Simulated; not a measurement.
ZnCr₂Se₄: gradients before and after relaxing the atoms

Start: a Materials Project structure (computed, not necessarily an observed phase), taken as it stands.

Space group Fd-3m:1 (No. 227); a = 10.5417 Å.

| site | Wyckoff | site symmetry | x | y | z |
| --- | --- | --- | --- | --- | --- |
| Zn | 8a | -43m | 0.5000 | 0.5000 | 0.0000 |
| Cr | 16d | .-3m | 0.1250 | 0.1250 | 0.6250 |
| Se | 32e | .3m | 0.6346 | 0.3654 | 0.1346 |

One atom of each set is listed; the run and its k-mesh use a cell of 14 atoms with edges of 7.45, 7.45, 7.45 Å.

Level of theory: DFT, PBE, plane waves and PAW, scalar-relativistic, collinear spin, 420 eV cutoff, Γ-centred 8×8×8 k-points, Fermi–Dirac smearing 0.05 eV. Start moments as typed (μB): 3 on each Cr, none on the rest.

The largest force at the start is 0.18 eV/Å. Relaxing the ions at fixed cell moves them by 0.014 Å at most (atom 7, Se) and 0.011 Å rms.

| site | moved (Å) | first shell before | first shell after | V_zz before (10²¹ V/m²) | η before |
| --- | --- | --- | --- | --- | --- |
| Cr | 0.000 | 6 Se at 2.54 Å | 6 Se at 2.53 Å | -1.08 | 0.00 |
| Se | 0.014 | 1 Zn at 2.46 Å, 3 Cr at 2.54 Å | 1 Zn at 2.47 Å, 3 Cr at 2.53 Å | 7.64 | 0.00 |

Problem. What are V_zz and η after the relaxation?

Solution. 

| site | V_zz after | η after | change of V_zz |
| --- | --- | --- | --- |
| Cr | -1.11 | 0.00 | -0.03 |
| Se | 7.75 | 0.00 | +0.11 |

The largest change of V_zz is on Se, from 7.64 to 7.75. In per cent, |V_zz| changes by +1 on Se (all sites that start above 2). Sites without a gradient aren't listed.

With no gap above 0.1 eV, as in a metal, the gradients can converge slowly in k. Semilocal functionals can leave a metal where correlation in the d or f shell opens a gap in the real compound, and that would change the values at and beside Cr. All moments are parallel here, as the start or the cell imposes; many such compounds order antiparallel, where fields and spin densities carried over to other atoms largely cancel. The magnetic order is the one that the run reached from its start moments, not necessarily the measured one.

Run times: of two timed runs behind this (inputs of 14 atoms), the shorter took 80 s of wall time and the longer 2.1 min, on 4 threads of Intel Xeon Platinum 8259CL (Skylake/Cascade Lake). Launch command: `dft run input.yaml --threads 4 --pin off --max-ram 8192MiB --backend cpu --events-out ev --progress --plain --runs-dir out`. The hosts were shared, so the times are rough. The program was a development build.
